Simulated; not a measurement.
**Defect calculation, host ZrO2**

Computed with an electronic-structure code, DFT PBE, scalar-relativistic, plane waves, PAW. Settings: 420 eV cutoff, 2×2×2 k-mesh, shifted by half a step, Gaussian smearing of 0.01 eV, collinear spin in charge 0 alone.

Host crystal, relaxed:

```yaml
crystal:
  lattice:
    - [5.32379, 0.00000, 0.00000]
    - [0.00000, 5.09810, 0.00000]
    - [0.00000, 0.00000, 5.12797]
  atoms:
    - { symbol: Zr, position: [0.03060, 0.73424, 0.74990] }
    - { symbol: Zr, position: [0.53060, 0.26576, 0.74990] }
    - { symbol: Zr, position: [0.96940, 0.26576, 0.24990] }
    - { symbol: Zr, position: [0.46940, 0.73424, 0.24990] }
    - { symbol: O, position: [0.22600, 0.46540, 0.50149] }
    - { symbol: O, position: [0.36446, 0.93496, 0.60461] }
    - { symbol: O, position: [0.86446, 0.06504, 0.60461] }
    - { symbol: O, position: [0.72600, 0.53460, 0.50149] }
    - { symbol: O, position: [0.13554, 0.93496, 0.10461] }
    - { symbol: O, position: [0.77400, 0.53460, 0.00149] }
    - { symbol: O, position: [0.63554, 0.06504, 0.10461] }
    - { symbol: O, position: [0.27400, 0.46540, 0.00149] }
```

Supercell of 48 atoms, rows in host cell vectors: 1 -1 -1; -1 -1 1; -1 1 -1. Atoms relax at the host's cell, keeping the symmetry that the supercell leaves at the site. The cell is small, so energies carry finite-size errors of tenths of an eV. The host's Kohn–Sham gap is 3.85 eV. Atoms are taken from and returned to the elements' standard states. Charged cells are corrected for image charges with the computed static dielectric tensor (mean 29.0) and aligned with the host's potential at far atoms (alignment terms reach 0.05 eV; the program doubts the alignment in some charges, where it is up to 0.05 eV). No band-filling term is added, and the Fermi level counts from the host's valence band top.

The defect is a foreign atom on an O site at (0.226, 0.465, 0.501) of the host cell.

| charge | E_f at the valence band top (eV) | over the neutral state (eV) | moment (μB) | largest move (Å) | atoms near the site |
| --- | --- | --- | --- | --- | --- |
| +1 | -2.33 | -3.79 | 0.00 | 0.15 | 1 Zr at 2.23 Å, 1 Zr at 2.27 Å, 1 Zr at 2.43 Å, 1 Zr at 2.44 Å, 1 O at 2.53 Å, 1 O at 2.54 Å, 1 O at 2.55 Å, 1 O at 2.62 Å, 1 O at 2.67 Å, 1 O at 2.79 Å, 1 O at 2.80 Å |
| 0 | 1.47 | 0.00 | 1.00 | 0.14 | 1 Zr at 2.25 Å, 1 Zr at 2.29 Å, 1 Zr at 2.40 Å, 1 Zr at 2.44 Å, 2 O at 2.53 Å, 1 O at 2.56 Å, 1 O at 2.63 Å, 1 O at 2.65 Å, 2 O at 2.78 Å |
| -1 | 5.13 | 3.66 | 0.00 | 0.58 | 1 Zr at 2.29 Å, 1 Zr at 2.30 Å, 1 Zr at 2.44 Å, 1 Zr at 2.46 Å, 1 O at 2.54 Å, 1 O at 2.55 Å, 1 O at 2.57 Å, 1 O at 2.59 Å, 1 O at 2.60 Å, 1 O at 2.76 Å, 1 O at 2.83 Å |

Among the charges computed the stable one is +1 at the valence band top, changing to -1 at 3.73 eV. In charge 0 the cell has partly filled bands: a level of the defect may be part filled, the carrier may sit in the host's bands, or levels may cross between the k points, so transitions that involve it are doubtful. Other sites of the defect weren't tried.

Task: Which element is it? Judge by the nearest distance in charge 0 and covalent radii.
A. Zn
B. Re
C. Be
D. Zr
E. F

Result: E. The nearest neighbour is Zr at 2.25 Å, and the summed covalent radii with Zr are 2.71 Å for Be, 2.32 Å for F, 3.26 Å for Re, 2.97 Å for Zn, 3.50 Å for Zr, so F fits best. Bonds can miss such sums by a tenth of an ångström or more.

Time and hardware: 7 of the runs behind this (inputs of 2 to 48 atoms) took 3.8 s to 11 min of wall time each (median 39 s), on 1 to 4 threads of Arm Neoverse V2 or Intel Xeon Platinum 8259CL (Skylake/Cascade Lake), where recorded. Of these: PBE single point, 19 s on 4 threads; PBE relaxation (3 runs), 2 to 11 min each on 4 threads. Launch command of the longest: `dft run input.yaml --threads 4 --pin off --max-ram 10240MiB --backend cpu --events-out ev --progress --plain --runs-dir out`. The times give a sense of scale, and aren't a controlled comparison. Some machines were shared with other jobs. The program was a development build.
